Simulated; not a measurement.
The geometry is COD entry 9008711, unchecked; take it as a test cell. It differs from other determinations. The listed cell was then made from it by scaling, straining or moving an atom.

ScAs: DFT, LDA, all-electron PAW with datasets made for the crystal, scalar-relativistic. What sets it apart from a plain run of this crystal: volume scaled by 1.02.

Command: `dft run input.yaml --threads 1 --pin off --max-ram 3072MiB --backend cpu --events-out ev --progress --plain --runs-dir out` The run took 7.6 s on 1 thread of Arm Neoverse V2 (shared host), peak memory 0.51 GiB.

```yaml
crystal:
  lattice:
    - [0.0, 2.7616694037, 2.7616694037]
    - [2.7616694037, 0.0, 2.7616694037]
    - [2.7616694037, 2.7616694037, 0.0]
  atoms:
    - { symbol: Sc, position: [0.0, 0.0, 0.0] }
    - { symbol: As, position: [0.5, 0.5, 0.5] }
kpoints:
  mp_grid: { grid: [10, 10, 10] }
scf:
  occupations: { method: fermi_dirac, width: 0.03 }
hamiltonian:
  xc: lda
  pseudopotentials: { kind: all_electron, datasets: crystal }
output:
  forces: true
  stress: true
  eigenvalues: true
  efg: { contact_densities: true }
```

Output (standing set-up lines are left out):

```
hamiltonian.pseudopotentials.datasets: crystal makes datasets for this crystal and solves the spheres of its atoms anew in each pass: cutoff 240.0 eV, the density's 960.0 eV; for an error of 0.50 meV an atom under PBE, 1.0 meV for the cell; an energy difference from a run of another recipe may be off by several times the error for the cell, under r2SCAN by more, where some 0.1 meV an atom stays at smaller errors; Sc in spheres of 1.376 Å, 11 of its electrons in bands; As in spheres of 1.376 Å, 5 of its electrons in bands, 10 on its site; only band paths and densities of states list, in semicore columns, the levels of the semicore shells that are solved separately: 3d of As
Crystal: 2 atoms, lattice volume = 42.125 Å³
PAW one-centre angular grid: As, 110 points (default); XC on its mesh's 1909 points in the sphere
iter 1 solved again at ethr=9.69e-3 eV; its pass at ethr=1.00e-1 eV (dr2=1.55e0 eV) is discarded
SCF iter   1: F=—  HF=-82193.596087 eV  |F-HF|=—  |Δ(HF+E_count)|=         —  Δρ=4.37e-2  dr2=1.47e0  ethr=9.69e-3  ⟨swp⟩=2.8  Hψ=3018  notcnv=0
preconditioner: auto → none  [insulator: Δε(μ)=0.346 eV  Ē_g=7.474 eV  σ=0.030 eV  W_gap=0.54  n_scr=14 (ndim 8)  ℏωp=16.2 eV  f_vac=0.000  D(μ)=0.28/eV (n_scr^D=0)  ε∞_Penn≈5.7]
SCF iter   2: F=—  HF=-82193.434871 eV  |F-HF|=—  |Δ(HF+E_count)|=   1.61e-1  Δρ=3.37e-2  dr2=7.51e-1  ethr=9.19e-3  ⟨swp⟩=4.1  Hψ=1733  notcnv=0  defer=1
iter 3 solved again at ethr=2.43e-4 eV; its pass at ethr=4.69e-3 eV (dr2=3.89e-2 eV) is discarded
SCF iter   3: F=—  HF=-82193.265767 eV  |F-HF|=—  |Δ(HF+E_count)|=   1.69e-1  Δρ=9.39e-3  dr2=4.21e-2  ethr=2.43e-4  ⟨swp⟩=2.6  Hψ=3010  notcnv=0  defer=5
SCF iter   4: F=—  HF=-82193.266654 eV  |F-HF|=—  |Δ(HF+E_count)|=   8.87e-4  Δρ=2.42e-3  dr2=2.27e-3  ethr=2.43e-4  ⟨swp⟩=3.9  Hψ=1469  notcnv=0  defer=2
SCF iter   5: F=—  HF=-82193.267925 eV  |F-HF|=—  |Δ(HF+E_count)|=   1.27e-3  Δρ=1.13e-3  dr2=6.50e-4  ethr=1.42e-5  ⟨swp⟩=3.1  Hψ=1198  notcnv=0  defer=3
SCF iter   6: F=—  HF=-82193.267934 eV  |F-HF|=—  |Δ(HF+E_count)|=   8.38e-6  Δρ=4.19e-4  dr2=8.71e-5  ethr=4.07e-6  ⟨swp⟩=3.0  Hψ=1359  notcnv=0  defer=3
SCF iter   7: F=—  HF=-82193.267988 eV  |F-HF|=—  |Δ(HF+E_count)|=   5.40e-5  Δρ=2.02e-4  dr2=2.83e-5  ethr=5.44e-7  ⟨swp⟩=4.0  Hψ=1298  notcnv=0  defer=1
SCF iter   8: F=—  HF=-82193.267981 eV  |F-HF|=—  |Δ(HF+E_count)|=   6.80e-6  Δρ=6.24e-5  dr2=2.76e-6  ethr=1.77e-7  ⟨swp⟩=3.0  Hψ=1003  notcnv=0  defer=2
SCF iter   9: F=—  HF=-82193.267981 eV  |F-HF|=—  |Δ(HF+E_count)|=   2.35e-7  Δρ=1.36e-5  dr2=1.59e-7  ethr=1.73e-8  ⟨swp⟩=3.8  Hψ=1157  notcnv=0  defer=2
SCF iter  10: F=-82193.267981 eV  HF=-82193.267981 eV  |F-HF|=3.43e-8  |Δ(HF+E_count)|=   3.85e-8  Δρ=6.98e-6  dr2=4.05e-8  ethr=9.97e-10  ⟨swp⟩=2.6  Hψ=991  notcnv=0  defer=2
SCF 1 converged in 10 iterations: F = -82193.267978 eV  dr2 = 4.05e-8
  Residual-converged pass: ⟨swp⟩=4.4  Hψ=1564  notcnv=0  max |occ|·‖R‖ = 5.2e-6 eV (tolerance 5.3e-6 eV)  dr2=3.60e-8  dr2_onsite=8.98e-9  max |Δocc| = 2.3e-8
  greatest PAW one-centre occupation: 0.997 electrons in one spin orbital (limit 2), on the Sc atom at site 0 (counted from 0), in its partial waves of l = 0
SCF converged after 10 iterations
Free energy (F): -82193.267978 eV
Harris-Foulkes:  -82193.267978 eV  (|F-HF|=3.43e-8)
Internal energy: -82193.266233 eV  (E = F + TS)
E sigma→0 (E₀):  -82193.267106 eV
Entropy (-TS):   -0.001746 eV (-0.873 meV/atom)
Past the cutoff: the bands carry plane waves up to 1.75 times it, of which those up to 1.5 times it add -0.000256 eV an atom, each by itself; the spheres take 0.000117 eV an atom off the energy for waves past 1.75 times it
By the cutoff:   a pressure is off by up to 0.005 GPa (1.2 times the spheres' own share and the shells' term, over an atom's volume, and 0.004 GPa: a bound that held against runs at twice the plane waves)
Past the cutoffs: a stress includes 0.0024 GPa for waves and charges beyond them, in addition to the slope of what the spheres take
In the spheres:  the bands' charges fall short by 3.3e-6 e at most (sound up to 1e-3), those of shells solved beside the bands by 5.1e-7 e (sound up to 5e-4)
Fermi energy:    10.902418 eV
--- Per-component energies (eV) ---
  The terms above E_closure are by the made datasets' own strengths, without shells solved beside the bands.
--- Forces (eV/Å), atoms counted from 1 ---
  atom   1  Sc    -0.00000000    -0.00000000    -0.00000000
  atom   2  As     0.00000000    -0.00000000     0.00000000
  max |Σ_I F_I| component: 2.38e-29 eV/Å
--- Stress (GPa, compression-positive) ---
       -7.681338       0.000000      -0.000000
        0.000000      -7.681338       0.000000
       -0.000000      -0.000000      -7.681338
  P = ⅓ Tr σ = -7.6813 GPa (-76.813 kbar)
  It holds what live shells' own plane waves past their cutoff add
--- PAW observables at the nuclei: V_zz in 10²¹ V/m², potentials from the cell's mean, atoms counted from 1 ---
  atom   1  Sc V_zz =    -0.000000   η = 0.0000   by run symmetry: forbidden
            electrostatic potential = -2366.305349 V   contact ρ = 48276.289357 e/Å³
  atom   2  As V_zz =    +0.000000   η = 0.0000   by run symmetry: forbidden
            electrostatic potential = -4513.248280 V   contact ρ = 234412.537432 e/Å³
--- Band table (eV; the first three rows and the last of 47) ---
  k-point 0: bands = ["-38.3143", "-17.1831", "-17.1831", "-17.1831", "-0.6697", "11.7265", "11.7265", "11.7265", "11.7752", "11.7752"]
  k-point 1: bands = ["-38.3137", "-17.1913", "-17.1834", "-17.1834", "-0.5569", "10.5159", "10.8949", "10.8949", "11.9435", "11.9435"]
  k-point 2: bands = ["-38.3120", "-17.2128", "-17.1842", "-17.1842", "-0.2375", "8.9898", "10.0786", "10.0786", "12.2267", "12.2267"]
  k-point 46: bands = ["-38.3058", "-17.2397", "-17.2265", "-17.2107", "0.9398", "7.6948", "8.2496", "8.5759", "12.4940", "13.2401"]
```
